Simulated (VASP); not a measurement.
# CsBr: how does this run end? (phonons at the zone centre)

CsBr, Pm-3m (no. 221), 2 atoms in the cell. PBEsol, zone-centre phonons; PAW potentials Cs_sv, Br (PBE set).

INCAR:
```
PREC = Accurate
ENCUT = 290
EDIFF = 0.01
ISMEAR = 0
SIGMA = 0.02
LREAL = F
LASPH = T
ALGO = Normal
NELM = 120
LWAVE = F
LCHARG = F
GGA = PS
IBRION = 6
NFREE = 2
POTIM = 0.002
NSW = 1
ISIF = 2
KPAR = 2
ADDGRID = F
```

KPOINTS:
```
Automatic mesh
0
Gamma
  6 6 6
  0 0 0
```

POSCAR:
```
CsBr
1.0
    4.2457001164      0.0000000000      0.0000000000
    0.0000000000      4.2457001164      0.0000000000
    0.0000000000      0.0000000000      4.2457001164
Cs Br
1 1
Direct
    0.0000000000      0.0000000000      0.0000000000
    0.5000000000      0.5000000000      0.5000000000
```

Commands:
```
cat potpaw_PBE.64/Cs_sv/POTCAR potpaw_PBE.64/Br/POTCAR > POTCAR
mpirun -np 2 vasp_std > vasp.out
```

## Answer

The run ends normally, but its results are wrong: optical modes off by up to 115.7 cm⁻¹.

Cause: forces noisier than the displacement.

Changes that mend it:
```
- EDIFF = 0.01
- POTIM = 0.002
+ EDIFF = 1e-07
+ POTIM = 0.015
```

The working inputs serve as the yardstick here. Their own meshes and cutoffs needn't be converged.

Cost: 3 timed runs behind this took 18 s to 13 min of wall time each, on 2 MPI ranks of AMD EPYC 7R43 (Zen 3). For example: PBEsol relaxation, 13 min. The hosts were shared with other jobs, which can slow a run.
